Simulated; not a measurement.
# Al8C3N4: a short molecular-dynamics run

What does Al8C3N4 do over 20 steps of 3 fs at constant energy, with velocities drawn for 900 K? The cell is a database structure of 15 atoms, taken as it stands, without a relaxation.

Program: an electronic-structure code. Level of theory: DFT PBE, plane waves, PAW, scalar-relativistic, no spin polarisation. These are calculated values, not measurements.

## Step 1: The structure to begin with

The cell holds 15 atoms (C3Al8N4): a = 3.241 Å, b = 3.241 Å, c = 18.620 Å, α = 94.99°, β = 90.00°, γ = 120.00°.

Coordinates:

```xyz
15
Lattice="3.2405 0.0000 0.0000 -1.6203 2.8064 0.0000 0.0000 -1.8709 18.5254" Properties=species:S:1:pos:R:3 pbc="T T T"
N     0.0000    0.0000    5.5132
N     1.6203    0.9355   13.0123
Al    0.0000    0.0000    8.3476
Al    1.6203    0.9355   10.1779
N     1.6203    0.9355    3.0308
N     0.0000    0.0000   15.4947
Al    1.6203    0.9355    6.0763
Al    0.0000    0.0000   12.4491
C     1.6203    0.9355    8.0604
C     0.0000    0.0000   10.4650
Al    1.6203    0.9355    1.0245
Al    0.0000    0.0000   17.5010
Al    0.0000    0.0000    3.5235
Al    1.6203    0.9355   15.0019
C     0.0000    0.0000    0.0000
```

## Step 2: Molecular dynamics

Input file input.yaml:

```yaml
crystal:
  lattice:
    - [3.24052567, 0.0, 0.0]
    - [-1.62026284, 2.80637755, -2.5e-07]
    - [0.0, -1.8709167, 18.52544417]
  atoms:
    - { symbol: "N", position: [0.0992, 0.1984, 0.2976] }
    - { symbol: "N", position: [0.9008, 0.8016, 0.7024] }
    - { symbol: Al, position: [0.1502, 0.3004, 0.4506] }
    - { symbol: Al, position: [0.8498, 0.6996, 0.5494] }
    - { symbol: "N", position: [0.7212, 0.4424, 0.1636] }
    - { symbol: "N", position: [0.2788, 0.5576, 0.8364] }
    - { symbol: Al, position: [0.776, 0.552, 0.328] }
    - { symbol: Al, position: [0.224, 0.448, 0.672] }
    - { symbol: C, position: [0.8117, 0.6234, 0.4351] }
    - { symbol: C, position: [0.1883, 0.3766, 0.5649] }
    - { symbol: Al, position: [0.6851, 0.3702, 0.0553] }
    - { symbol: Al, position: [0.3149, 0.6298, 0.9447] }
    - { symbol: Al, position: [0.0634, 0.1268, 0.1902] }
    - { symbol: Al, position: [0.9366, 0.8732, 0.8098] }
    - { symbol: C, position: [0.0, 0.0, 0.0] }
kpoints:
  mp_grid: { grid: [5, 5, 1] }
magnetization:
  spin_polarized: false
scf:
  occupations: { method: fermi_dirac, width: 0.1 }
hamiltonian:
  pseudopotentials: { kind: paw }
  xc: pbe
basis:
  ecutwfc: 420
md:
  timestep: 3.0
  n_steps: 20
  ensemble: nve
  temperature: 900.0
  initial_velocities: maxwell_boltzmann
  seed: 362945
```

The run is started by

```bash
dft run input.yaml --threads 2 --pin off --max-ram 2560MiB --backend cpu --events-out ev --progress --plain --runs-dir out
```

The log of the run, cut to the lines that bear on the results:

```text
Warning: md: disabling space-group detection — thermal motion breaks the input geometry's symmetry, so no spatial operation reduces the k-mesh or symmetrises the density; time reversal is kept, so that k and −k are solved as one point where they differ and the mesh holds both, and exact [...]
Warning: RAYON_NUM_THREADS=2 ignored (pool sized by the plan → 2); use --threads N
[...]
Pseudopotentials: kind: paw
Pseudopotential: N, paw, valence charge 5, recommended cutoff 420 eV (normal), N.paw
Pseudopotential: Al, paw, valence charge 3, recommended cutoff 420 eV (normal), Al.paw
Pseudopotential: C, paw, valence charge 4, recommended cutoff 420 eV (normal), C.paw
Functional definition: PBE
[...]
Crystal: 15 atoms, lattice volume = 168.473 Å³
Basis set: ecut = 420 eV, 3343 PW (Γ), exchange–correlation on 48×48×250 points (8 copies of the dense FFT grid, shifted against one another)
Bands: 43, of which v1, the nominal top of the filled ones, is band 28 counted from 1 (27 counted from 0)
Symmetry: 1 space group operations
k-points: 13 of 25 (time reversal used)
[...]
SCF iter   1: F=—  HF=-6598.120210 eV  |F-HF|=—  |Δ(HF+E_count)|=         —  Δρ=4.39e-3  dr2=5.38e-1  ethr=1.77e-3  ⟨swp⟩=6.2  Hψ=2695  notcnv=0  defer=54
[...]
md step     0: t =     0.00 fs  T =   900.0 K  F+E_penalty+E_count = -6598.10798747 eV  E_kin = 1.628676 eV  conserved = -6596.47931149 eV  (10 SCF iters)
[...]
SCF iter  11: F=—  HF=-6598.263687 eV  |F-HF|=—  |Δ(HF+E_count)|=   7.75e-8  Δρ=3.63e-6  dr2=6.06e-8  ethr=8.84e-10  ⟨swp⟩=2.5  Hψ=717  notcnv=0  defer=1
```

## Step 3: More of the same log

The log, continued, cut to the lines that bear on the results:

```text
SCF iter  12: F=-6598.263687 eV  HF=-6598.263687 eV  |F-HF|=4.10e-9  |Δ(HF+E_count)|=   3.06e-9  Δρ=1.20e-6  dr2=5.64e-9  ethr=2.68e-11  ⟨swp⟩=4.0  Hψ=1597  notcnv=0
[...]
md step     1: t =     3.00 fs  T =   982.9 K  F+E_penalty+E_count = -6598.26368651 eV  E_kin = 1.778699 eV  conserved = -6596.48498789 eV  (12 SCF iters)
[...]
md step     6: t =    18.00 fs  T =   557.7 K  F+E_penalty+E_count = -6597.48256970 eV  E_kin = 1.009294 eV  conserved = -6596.47327611 eV  (15 SCF iters)
[...]
md step    11: t =    33.00 fs  T =   648.8 K  F+E_penalty+E_count = -6597.64071239 eV  E_kin = 1.174088 eV  conserved = -6596.46662480 eV  (10 SCF iters)
[...]
md step    16: t =    48.00 fs  T =   556.9 K  F+E_penalty+E_count = -6597.47379535 eV  E_kin = 1.007823 eV  conserved = -6596.46597244 eV  (9 SCF iters)
[...]
md step    20: t =    60.00 fs  T =   812.0 K  F+E_penalty+E_count = -6597.95559531 eV  E_kin = 1.469513 eV  conserved = -6596.48608233 eV  (15 SCF iters)
SCF converged after 15 iterations
Free energy (F): -6597.955595 eV
[...]
E sigma→0 (E₀):  -6597.927042 eV
Entropy (-TS):   -0.057106 eV (-3.807 meV/atom)
Fermi energy:    8.981671 eV
[...]
--- Forces (eV/Å), atoms counted from 1 ---
  atom   1  N     -0.30330369    -0.18167428     0.35832971
  atom   2  N     -0.14888195    -0.04292487    -3.12106304
  atom   3  Al     0.42236012    -0.58555003     0.19639899
  atom   4  Al    -1.00692833    -0.50683182     0.77908618
  atom   5  N      0.43757215     0.10762534     3.44925442
  atom   6  N     -0.27577143    -0.47105526     1.55934062
  atom   7  Al     0.82694363     0.09977418    -0.07077113
  atom   8  Al    -0.33140027    -0.10986570     1.35910903
[...]
--- MD trajectory: 20 steps, t = 0.0 → 60.0 fs ---
  final state: T = 812.0 K   F+E_penalty+E_count = -6597.95559531 eV   E_kin = 1.469513 eV
  conserved energy: peak-to-peak 2.600e-2 eV (1.734e-3 eV/atom) over 60.0 fs
```

It took 71 s on 2 threads of Arm Neoverse V2, shared host; peak memory 0.45 GiB.

## Step 4: What the atoms did

The trajectory, every 2 steps (energies from step 0); msd is the mean square displacement from the start, the centre of mass held:

```
time (fs)  T (K)  potential energy change (meV/atom)  total energy change (meV/atom)  msd N (Å²)  msd Al (Å²)  msd C (Å²)
      0.0    900                                 0.0                            0.00       0.000        0.000       0.000
      6.0    947                                -6.2                           -0.55       0.010        0.003       0.004
     12.0    610                                36.0                            1.09       0.036        0.009       0.011
     18.0    558                                41.7                            0.40       0.057        0.014       0.014
     24.0    676                                26.7                           -0.24       0.064        0.016       0.016
     30.0    636                                32.6                            0.79       0.060        0.018       0.016
     36.0    703                                24.1                            0.35       0.046        0.022       0.012
     42.0    717                                22.2                            0.13       0.037        0.029       0.010
     48.0    557                                42.3                            0.89       0.047        0.034       0.015
     54.0    550                                43.4                            1.13       0.080        0.034       0.019
     60.0    812                                10.2                           -0.45       0.118        0.032       0.022
```

time (fs), T (K) and a bar:
```
      0.0        900 #########################
      3.0        983 ##############################
      6.0        947 ############################
      9.0        794 ##################
     12.0        610 ######
     15.0        524 #
     18.0        558 ###
     21.0        633 ########
     24.0        676 ##########
     27.0        665 ##########
     30.0        636 ########
     33.0        649 #########
     36.0        703 ############
     39.0        741 ##############
     42.0        717 #############
     45.0        641 ########
     48.0        557 ###
     51.0        515 
     54.0        550 ##
     57.0        667 ##########
     60.0        812 ###################
```

## Step 5: Frames from the trajectory

Extended XYZ, with forces in eV/Å:

```xyz
15
Lattice="3.241 0.000 0.000 -1.620 2.806 0.000 0.000 -1.871 18.525" Properties=species:S:1:pos:R:3:forces:R:3 pbc="T T T" time_fs=9.0 T=794 dE=0.1909
N    -0.080   -0.029    5.438    0.659    0.368   -1.437
N     1.630    0.957   13.052    0.236    0.054    0.230
Al   -0.036    0.020    8.383    0.537   -0.932    0.141
Al    1.653    0.953   10.225   -1.629   -0.822   -0.222
N     1.710    0.897    2.804   -0.435    0.141    3.556
N    -0.092   -0.025   15.525    0.752    0.746    2.086
Al    1.605    0.954    6.028   -0.449   -0.456    1.678
Al    0.050    0.025   12.409   -0.428   -0.084    1.879
C     1.605    0.903    8.006   -0.406    0.945   -0.641
C    -0.065   -0.038   10.564    1.577    0.922   -1.682
Al    1.611    0.895    1.080    0.130    0.099   -3.497
Al    0.042    0.022   17.588   -0.367   -0.475   -2.000
Al    0.017   -0.025    3.584    0.256   -0.118   -1.059
Al    1.600    0.984   14.918   -0.399   -0.718   -0.038
C     0.029   -0.039   -0.031   -0.034    0.329    1.007
15
Lattice="3.241 0.000 0.000 -1.620 2.806 0.000 0.000 -1.871 18.525" Properties=species:S:1:pos:R:3:forces:R:3 pbc="T T T" time_fs=18.0 T=558 dE=0.6254
N    -0.128   -0.040    5.303    0.441    0.313    2.781
N     1.651    0.981   13.099    0.325    0.029   -2.088
Al   -0.059    0.017    8.421    0.330   -0.456   -0.991
Al    1.643    0.948   10.265   -1.243   -0.537   -0.522
N     1.778    0.867    2.754   -0.577    0.235    3.851
N    -0.145   -0.013   15.662    0.726    0.494   -0.277
Al    1.577    0.960    6.022   -0.334   -0.415    0.155
Al    0.088    0.048   12.417   -0.616   -0.129    1.549
C     1.567    0.923    7.919   -0.033    0.426    1.309
C    -0.037   -0.021   10.571    1.088    0.683   -1.270
Al    1.606    0.857    1.043    0.299    0.283   -2.263
Al    0.073    0.031   17.620   -0.551   -0.676   -2.559
Al    0.041   -0.053    3.612    0.520   -0.153   -4.828
Al    1.570    1.015   14.840   -0.210   -0.481    4.468
C     0.056   -0.058   -0.003   -0.164    0.386    0.685
15
Lattice="3.241 0.000 0.000 -1.620 2.806 0.000 0.000 -1.871 18.525" Properties=species:S:1:pos:R:3:forces:R:3 pbc="T T T" time_fs=27.0 T=665 dE=0.4276
N    -0.148   -0.033    5.293    0.667    0.191    1.785
N     1.690    1.007   13.057    0.123   -0.020    0.572
Al   -0.072    0.002    8.432    0.041    0.511   -1.398
Al    1.603    0.931   10.289    1.495    1.022   -1.162
N     1.809    0.850    2.895   -1.448    0.265   -1.802
N    -0.159    0.027   15.781    0.449    0.188   -3.108
Al    1.540    0.954    6.020   -0.253   -0.331   -1.382
Al    0.109    0.067   12.465   -0.640   -0.108   -0.997
C     1.528    0.970    7.910    0.358   -0.525    1.908
C     0.049    0.033   10.507   -1.682   -0.890    1.376
Al    1.610    0.827    0.948    1.009    0.647    2.512
Al    0.090    0.021   17.585   -0.380   -0.494   -0.124
Al    0.080   -0.086    3.521    0.700   -0.133   -0.889
Al    1.534    1.031   14.876    0.097   -0.278    3.579
C     0.071   -0.055    0.062   -0.536   -0.045   -0.869
15
Lattice="3.241 0.000 0.000 -1.620 2.806 0.000 0.000 -1.871 18.525" Properties=species:S:1:pos:R:3:forces:R:3 pbc="T T T" time_fs=33.0 T=649 dE=0.4673
N    -0.142   -0.022    5.352    0.786    0.057   -0.311
N     1.720    1.024   13.033   -0.272   -0.104    2.249
Al   -0.080   -0.002    8.417   -0.045    0.943   -0.651
Al    1.593    0.932   10.288    2.086    1.357   -1.140
N     1.789    0.846    2.953   -1.023   -0.126   -2.828
N    -0.153    0.060   15.776    0.401    0.109   -2.822
Al    1.511    0.945    5.999   -0.139   -0.235   -0.404
Al    0.112    0.078   12.486   -0.415   -0.035   -1.389
C     1.512    0.987    7.971    0.502   -0.980    0.338
C     0.060    0.045   10.501   -2.325   -1.236    1.598
Al    1.628    0.818    0.916    0.862    0.747    2.566
Al    0.094    0.006   17.554   -0.352   -0.370    1.034
Al    0.117   -0.110    3.435    0.076    0.325    1.875
Al    1.510    1.037   14.961    0.278   -0.229    1.093
C     0.063   -0.052    0.082   -0.420   -0.223   -1.208
15
Lattice="3.241 0.000 0.000 -1.620 2.806 0.000 0.000 -1.871 18.525" Properties=species:S:1:pos:R:3:forces:R:3 pbc="T T T" time_fs=42.0 T=717 dE=0.3324
N    -0.102   -0.005    5.418    0.015   -0.344   -1.830
N     1.751    1.044   13.099   -0.736   -0.146    1.913
Al   -0.092    0.013    8.382    0.013    0.254    0.184
Al    1.619    0.961   10.261   -0.580   -0.212   -0.562
N     1.721    0.833    2.912    0.524   -0.286   -2.242
N    -0.125    0.113   15.660    0.297   -0.323    0.934
Al    1.467    0.926    5.962    0.687    0.132    1.215
Al    0.108    0.093   12.489   -0.113   -0.023    0.529
C     1.516    0.962    8.071    0.337   -0.317   -1.299
C    -0.025    0.011   10.568    0.415    0.370   -0.030
Al    1.673    0.820    0.927    0.008    0.501    1.094
Al    0.092   -0.025   17.529   -0.568   -0.097    0.374
Al    0.171   -0.137    3.353   -1.281    0.557    2.811
Al    1.483    1.041   15.106    0.671    0.060   -2.418
C     0.034   -0.059    0.049    0.312   -0.127   -0.674
15
Lattice="3.241 0.000 0.000 -1.620 2.806 0.000 0.000 -1.871 18.525" Properties=species:S:1:pos:R:3:forces:R:3 pbc="T T T" time_fs=51.0 T=515 dE=0.7127
N    -0.061   -0.007    5.386   -0.754   -0.665   -2.163
N     1.742    1.056   13.264   -0.633   -0.087   -0.367
Al   -0.103    0.033    8.350    0.660   -0.969    0.357
Al    1.633    0.987   10.217   -1.606   -0.752    0.049
N     1.678    0.807    2.757    1.048    0.176    1.032
N    -0.084    0.147   15.589   -0.458   -0.898    3.112
Al    1.443    0.912    5.959    1.460    0.442    1.774
Al    0.100    0.108   12.509   -0.113   -0.046    2.638
C     1.538    0.920    8.091   -0.469    0.968   -1.847
C    -0.095   -0.008   10.636    1.459    0.832   -1.142
Al    1.719    0.837    0.966   -0.378    0.149   -1.955
Al    0.073   -0.058   17.516   -0.481    0.232   -0.147
Al    0.189   -0.149    3.349   -1.626    0.155    2.027
Al    1.476    1.048   15.185    1.328    0.445   -3.554
C     0.022   -0.075   -0.026    0.563    0.017    0.188
15
Lattice="3.241 0.000 0.000 -1.620 2.806 0.000 0.000 -1.871 18.525" Properties=species:S:1:pos:R:3:forces:R:3 pbc="T T T" time_fs=60.0 T=812 dE=0.1524
N    -0.056   -0.043    5.245   -0.303   -0.182    0.358
N     1.700    1.063   13.406   -0.149   -0.043   -3.121
Al   -0.096    0.030    8.328    0.422   -0.586    0.196
Al    1.604    0.992   10.175   -1.007   -0.507    0.779
N     1.687    0.787    2.661    0.438    0.108    3.449
N    -0.064    0.136   15.676   -0.276   -0.471    1.559
Al    1.457    0.908    6.002    0.827    0.100   -0.071
Al    0.089    0.121   12.597   -0.331   -0.110    1.359
C     1.536    0.933    7.998   -0.232    0.640   -0.841
C    -0.076    0.025   10.638    0.915    0.503   -0.560
Al    1.755    0.859    0.950   -0.396   -0.043   -3.250
Al    0.042   -0.085   17.501    0.013    0.386    0.387
Al    0.163   -0.156    3.401   -0.880    0.116   -0.192
Al    1.505    1.065   15.171    0.738   -0.013   -0.660
C     0.045   -0.089   -0.090    0.221    0.101    0.605
```

## Step 6: Results

```
                             quantity                          value
                               length               20 steps of 3 fs
     temperature, first and last step                  900 and 812 K
             temperature, second half  mean 654 K, from 515 to 812 K
        potential energy, second half    +30 meV/atom from the start
   largest change of the total energy                  1.19 meV/atom
mean square displacement, second half  N 0.062, Al 0.028, C 0.015 Å²
```

In words: The temperature starts at 900 K and averages 654 K in the second half, where it ranges from 515 to 812 K. The total energy strays from its start by at most 1.19 meV/atom, 1.4 % of the mean kinetic energy, so a step of 3 fs is short enough over this time. No atom gets farther than 0.42 Å from its start, with the drift of the whole removed, against a typical distance of 1.9 Å between sites at the start. Averages from a run of 60 fs with 15 atoms are rough. The k-mesh is coarse.
